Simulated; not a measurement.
The calculation used an electronic-structure code, DFT PBEsol, scalar-relativistic, plane waves, PAW.

Plane waves to 420 eV, a k mesh through Γ of 9×9×9 on the computed 4-atom cell and Gaussian smearing (0.02 eV); no spin polarisation.

Structure with the computed forces (eV/Å) in the last three columns:

```xyz
4
Lattice="1.7208 0.9935 6.7784 -1.7208 0.9935 6.7784 0.0000 -1.9870 6.7784" Properties=species:S:1:pos:R:3:forces:R:3 pbc="T T T" pressure_GPa=1.97
Ca    0.0000    0.0000   15.5351    0.0000    0.0000    2.4310
Ca    0.0000    0.0000    4.7999    0.0000    0.0000   -2.4310
N     0.0000    0.0000   10.1675    0.0000    0.0000    0.0000
Cl    0.0000    0.0000    0.0000    0.0000    0.0000    0.0000
```

Stress tensor (GPa, compression positive):

```
 7.34  0.00  0.00
 0.00  7.34  0.00
 0.00  0.00 -8.77
```

The PBEsol single point behind this (4 atoms in its input) needed 12 s of wall time on one thread (processor not recorded). The program was a development build.
